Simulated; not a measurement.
Input of a run:

The input input.yaml:

```yaml
crystal:
  lattice:
    - [2.0336522388, 1.1741296675, 7.4869391029]
    - [-2.0336522388, 1.1741296675, 7.4869391029]
    - [0.0, -2.348259335, 7.4869391029]
  atoms:
    - { symbol: Tl, position: [0.5, 0.5, 0.5] }
    - { symbol: Gd, position: [0.0, 0.0, 0.0], spin: 7.0 }
    - { symbol: S, position: [0.73334966, 0.73334966, 0.73334966] }
    - { symbol: S, position: [0.26665034, 0.26665034, 0.26665034] }
hamiltonian:
  xc: lda
  pseudopotentials: { kind: paw }
  hubbard: { sites: [{ species: Gd, l: f, u_eff: 8.0 }] }
magnetization:
  spin_polarized: true
kpoints:
  mp_grid: { grid: [8, 8, 8] }
scf:
  occupations: { method: fermi_dirac, width: 0.05 }
output:
  forces: true
  stress: true
  eigenvalues: true
relax:
  f_tol: 0.01
  max_steps: 40
  cell: { stress_tol: 0.05 }
```

Potentials or basis: built-in PAW.

The run is started by

```bash
$ dft run input.yaml --threads 2 --pin off --max-ram 5632MiB --backend cpu --events-out ev --progress --plain --runs-dir out
```

Q: Estimate the net moment.

A: 7.00 μB per cell.

Q: Predict the site moments.

A: Tl -0.01; Gd +6.98; S -0.04 μB.

Step by step:
```tsv
step	energy change (eV)	largest force (eV/Å)	volume (Å³)
1	0.0000	0.0608	107.26
2	-0.0732	0.4787	97.28
3	-0.1014	0.1379	98.74
4	-0.1042	0.0053	99.18
5	-0.1043	0.0000	99.02
6	-0.1032	0.0000	99.02
7	-0.1032	0.0000	99.02
```

Caveat: the magnetic or orbital state may not be the lowest; the plane-wave basis is chosen anew once the cell has moved, so the energies of steps on either side of that aren't comparable; spin-orbit coupling is left out, which as a rule narrows the gap of such compounds by several tenths of an eV; a cell with one magnetic atom can't hold antiferromagnetic order, which such compounds often take; the PAW data sets come from PBE, with cores solved anew for the run's functional, which leaves a small shift of forces and pressure. The state reached can hang on the start; a lower one may exist.

Run time: the LDA+U cell relaxation behind this (4 atoms in its input) took 1.8 min on 2 threads of Arm Neoverse V1, with a peak memory of 0.79 GiB. The host was shared, so the time is rough. The program was a development build.
